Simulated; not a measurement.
Strain response of SnPt

The calculation used DFT PBE, scalar-relativistic, plane waves, PAW. (420 eV cutoff, 12×12×10 k-mesh, Gaussian smearing of 0.10 eV, no spin polarisation)

Starting point, cell and atoms relaxed:

```
CELL_PARAMETERS angstrom
4.18487 0.00000 0.00000
-2.09243 3.62420 0.00000
0.00000 0.00000 5.51013
ATOMIC_POSITIONS crystal
Sn 0.33333 0.66667 0.25000
Sn 0.66667 0.33333 0.75000
Pt 0.00000 0.00000 0.00000
Pt 0.00000 0.00000 0.50000
```

Deformation: biaxial strain in the a-b plane, with the length and tilt of c and the atoms relaxed, all within the symmetry that the strain leaves. Energies are extrapolated to zero smearing.

Spin–orbit coupling is left out, which can shift energies with elements as heavy as these.

```
strain (%)  ΔE (meV/atom) a (Å) b (Å) c (Å)
      -3.0           28.4  4.059  4.059  5.630
      -2.0           12.4  4.101  4.101  5.583
      -1.0            3.0  4.143  4.143  5.544
      +0.0            0.0  4.185  4.185  5.510
      +1.0            3.2  4.227  4.227  5.482
      +2.0           12.2  4.269  4.269  5.456
      +3.0           26.7  4.310  4.310  5.433
```

Q: What stiffness (1/V) d²E/dε² at zero strain does a cubic fit over all points give?

A: A cubic fit gives (1/V) d²E/dε² = 469 GPa at zero strain (twice the biaxial modulus).

Q: How does the free axis c answer a small strain?

A: Between the innermost points its strain is -0.57 times the applied one.

Cost: 7 runs of about 16 core-minutes in all, on Arm Neoverse N1 (shared hosts).